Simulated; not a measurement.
## Field gradients at the nuclei of NiO$_{2}$

```
Ni O
1.0
     1.40213    0.80952    6.97429
    -1.40213    0.80952    6.97429
     0.00000   -1.61904    6.97429
Ni O
1 2
Direct
  0.00000 0.00000 0.00000
  0.62121 0.62121 0.62121
  0.37879 0.37879 0.37879
```

Atom numbers follow the list: Ni1, O2, O3.

The cell is the one relaxed in the Materials Project (mp-35925), not relaxed further here; entries there can be hypothetical.

All numbers are computed: DFT, PBE, all-electron PAW with datasets made for the crystal, scalar-relativistic; DFT, PBE, PAW with the program's default frozen-core files, scalar-relativistic.

For the crystal-made all-electron datasets (AE datasets): a Γ-centred 11×11×11 k mesh, Fermi–Dirac smearing of 0.03 eV, cutoff 520 eV (chosen by the program for this cell), no spin polarisation. PAW takes a cutoff of 420 eV at this cell. The runs share mesh, smearing and spin set-up.

Vzz is the principal value of largest size of the traceless field-gradient tensor, in 10²¹ V/m², and η = (Vxx − Vyy)/Vzz with |Vzz| ≥ |Vyy| ≥ |Vxx|.

| site | site symmetry | Vzz (η), AE datasets | Vzz (η), PAW |
| --- | --- | --- | --- |
| Ni1 | -3m | ? | ? |
| O2 | 3m | -3.41 (η = 0.00) | -3.43 (η = 0.00) |

(1) Fill in "Vzz (η), PAW" for the row "Ni1".

(2) Give the missing entry: row "Ni1", column "Vzz (η), AE datasets".

(3) Taking Q(Ni-61) = 0.162 b, what quadrupole coupling constant follows at Ni1 from AE datasets?

(4) Taking Q(O-17) = -0.0256 b, what quadrupole coupling constant follows at O2 from AE datasets?

Answers

(1) -2.19 (η = 0.00).

(2) -2.42 (η = 0.00).

(3) Cq = eQVzz/h = 24.180 MHz × 0.162 × (-2.42) = -9.48 MHz.

(4) Cq = eQVzz/h = 24.180 MHz × -0.0256 × (-3.41) = 2.11 MHz.

Run times: of two timed runs behind this (inputs of 3 atoms), the shorter took 37 s of wall time and the longer 55 s, on one thread (processor not recorded). Launch command: `dft run input.yaml --threads 1 --pin off --max-ram 4096MiB --backend cpu --events-out ev --progress --plain --runs-dir out`. The program was a development build.
